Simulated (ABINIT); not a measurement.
Runs of ABINIT 10.8.3 (patched build) on Li2S. The structure is cubic, space group Fm-3m (No. 225). Conventional cell: a = 5.689 Å, b = 5.689 Å, c = 5.689 Å, α = 90.00°, β = 90.00°, γ = 90.00°. Around S (site symmetry m-3m) lie 8 Li at 2.46 Å. Li (site symmetry -43m) has 4 S at 2.46 Å as nearest neighbours. 

```tsv
task	level	potentials or basis	k mesh	mesh quality	gap on the mesh (eV)	pressure (GPa)	V0 of scaled cells (Å³/atom)	B0 (GPa)
single point	PBEsol	JTH PAW PBE v2.0	3 × 3 × 3	coarse	3.95	(d)	-	-
single point	PBE	JTH PAW PBE v2.0	6 × 6 × 6	not flagged	3.38	(c)	-	-
equation of state	SOGGA	JTH PAW PBE v2.0	8 × 8 × 8	not flagged	-	-	14.98	43
equation of state	rPW86PBE	JTH PAW PBE v2.0	8 × 8 × 8	not flagged	-	-	15.83	(a)
band structure	rPW86PBE	JTH PAW PBE v2.0	8 × 8 × 8	not flagged	(b)	0.9	-	-
equation of state	RPBE	JTH PAW PBE v2.0	8 × 8 × 8	not flagged	-	-	16.17	36
equation of state	PW91	JTH PAW PBE v2.0	8 × 8 × 8	not flagged	-	-	15.53	40
single point	LDA	JTH PAW LDA v2.0	6 × 6 × 6	not flagged	3.16	-2.9	-	-
```

Alike in all rows: no spin polarisation; cell as given; cutoff (eV) 544; smearing fermi-dirac 0.05 eV.

Q: Fill in the values left out.

A: (a) 38; (b) 3.48; (c) 0.0; (d) -0.8.

Caveats: some runs use coarse meshes; the PAW data sets were made with another functional, which shifts forces and pressure a little (some runs); pressures at fixed basis lie under the slope of the energies (some runs); an odd mesh through Γ misses points on the zone boundary, where band edges often lie (some runs).

Not every run made on this cell is shown here.

Cost: 8 timed runs behind this (inputs of 3 atoms) needed 6 s to 1.7 min of wall time each (median 52 s), on one thread of various Arm Neoverse and Intel Xeon processors. Among them: LDA single point, 6 s; PBEsol single point, 6.5 s; rPW86PBE band structure, 43 s; rPW86PBE equation of state, 61 s; SOGGA equation of state, 74 s; PW91 equation of state, 1.7 min. Launch command: `abinit run.abi > log 2>&1`. This isn't a like-for-like benchmark. The hosts were shared with other jobs, which can slow a run.
